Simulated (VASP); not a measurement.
Crystal: AlCu.

```
Cu Al
1.0
     2.99751    0.00000    0.00000
     0.00000    2.99751    0.00000
     0.00000    0.00000    2.99751
Cu Al
1 1
Direct
  0.52912 0.50202 0.50667
  0.98497 0.98759 0.02004
```

The cell comes from a database or a generator and needn't be the stable form of this composition.

The cell isn't the ideal one: atoms moved at random, drawn with an rms of 0.1 Å.

- Program: VASP 6.6.1
- Task: relaxation of the atoms
- Functional: PBEsol
- Dispersion: D3
- Potentials or basis: VASP PAW PBE potentials, release 64 (Cu, Al)
- Cutoff: 520 eV
- k mesh: 9 × 9 × 9
- Occupations: methfessel-paxton, width 0.2 eV
- Spin: no spin polarisation

At the start: pressure -6.6 GPa; volume 13.47 Å³/atom.

Problem. Where does the relaxation end?

Solution. Over 8 steps the energy falls by 19.4 meV/atom; space group Pm-3m (No. 221, to 0.05 Å).

The path:
```tsv
step	energy change (eV)	largest force (eV/Å)	pressure (GPa)
1	0.0000	0.5414	-6.58
2	-0.0128	0.4391	-7.26
3	-0.0357	0.1479	-7.93
4	-0.0138	0.4319	-7.34
5	-0.0387	0.0120	-8.18
6	-0.0387	0.0146	-8.11
7	-0.0387	0.0097	-8.02
8	-0.0387	0.0002	-7.99
```

Final structure:
```
CELL_PARAMETERS angstrom
2.99751 0.00000 0.00000
0.00000 2.99751 0.00000
0.00000 0.00000 2.99751
ATOMIC_POSITIONS crystal
Cu 0.52912 0.50202 0.50667
Al 0.02914 0.00202 0.00668
```

Caveat: the PAW data sets were made with another functional, which shifts forces and pressure a little; pairwise dispersion overbinds metals, which lowers pressure and volume.

The PBEsol+D3 relaxation behind this (2 atoms in its input) took 2.7 min (wall time) on one MPI rank of Intel Xeon Platinum 8375C (Ice Lake). The command was `mpirun -np 1 vasp_std > vasp.out`. The host was shared with other jobs, which can slow a run.
